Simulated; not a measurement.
Runs of the program on YbMn2Sb2. It takes space group P-3m1 (No. 164, trigonal). The conventional cell has a = 4.522 Å, b = 4.522 Å, c = 7.439 Å, α = 90.00°, β = 90.00°, γ = 120.00°. Yb (site symmetry -3m) is surrounded by 6 Sb at 3.25 Å. Around Sb (site symmetry 3m) lie 4 Mn at 2.68 to 2.76 Å. Mn (site symmetry 3m) is surrounded by 4 Sb at 2.68 to 2.76 Å.

```tsv
spin	k mesh	gap on the mesh (eV)	pressure (GPa)	moment (μB)	largest force (eV/Å)
collinear, antiferromagnetic start	7 × 7 × 4	none	-5.0	0.00	0.10
collinear, ferrimagnetic start	7 × 7 × 4	none	-5.0	0.00	0.10
off	7 × 7 × 4	none	-14.3	-	1.36
non-collinear, random start	5 × 5 × 3	none	(a)	0.00	0.10
```

Alike in all rows: task single point; level PBEsol; potentials or basis built-in PAW; cell as given; cutoff (eV) 420; smearing fermi-dirac 0.05 eV.

Estimate the missing entries.

(a) -5.1.

Caveats: without U or exact exchange the f levels are misplaced, which can close gaps and shift moments and volumes; the PAW data sets come from PBE, with cores solved anew for the run's functional, which leaves a small shift of forces and pressure; spin-orbit coupling is left out, which moves the levels of the heavy elements (some runs); forces of over 1 eV/Å show positions far from the minimum, so gaps and moduli don't describe the material at rest (some runs).

A k mesh can miss the band edges, and the runs leave out spin-orbit coupling on Sb, Yb.

A gap of «none» marks a metal or a gap under the smearing width.

Timing: 4 timed runs behind this (PBEsol single point; inputs of 5 atoms) took 21 s to 4.2 min of wall time each, on one thread of Intel Xeon at 2.3 GHz. Launch command: `dft run input.yaml --threads 1 --pin off --max-ram 3584MiB --backend cpu --events-out ev --progress --plain --runs-dir out`. The hosts were shared, so the times are rough. The program was a development build.
